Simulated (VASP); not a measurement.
Al15CrN16 (a cell with a defect), 32 atoms in the cell. The cell holds a defect, 32 atoms: a = 6.220 Å, b = 6.220 Å, c = 9.960 Å, α = 90.00°, β = 90.00°, γ = 120.00°. 

```yaml
Program: VASP 6.6.1
Task: single point
Functional: PBEsol
Potentials_or_basis: VASP PAW PBE potentials, release 64 (Cr_pv, Al, N)
Cutoff: 450 eV
k_mesh: 3 × 3 × 2
Occupations: gaussian, width 0.03 eV
Spin: collinear spin, ferromagnetic start
Fixed_moment: 2 μB
Dq: -1
Further_INCAR_settings: LREAL = Auto; ALGO = Normal; EDIFF = 1e-05; NBANDS = 94; ISYM = 0; NELECT = 138.0
```

Potentials or basis: VASP PAW PBE potentials, release 64 (Cr_pv, Al, N).

Launch:

```sh
$ cat potpaw_PBE.64/Cr_pv/POTCAR potpaw_PBE.64/Al/POTCAR potpaw_PBE.64/N/POTCAR > POTCAR
$ mpirun -np 4 vasp_std > vasp.out
```

Hardware: 4 MPI ranks on Intel(R) Xeon(R) Platinum 8559C (Emerald Rapids) (shared host).

**Question.** How long does it take, and how much memory?

**Answer.** Wall time 9 min on 4 MPI ranks on Intel(R) Xeon(R) Platinum 8559C (Emerald Rapids), on a shared host, peak memory 0.74 GiB a rank. Counts: scf iterations 27, k points 10.
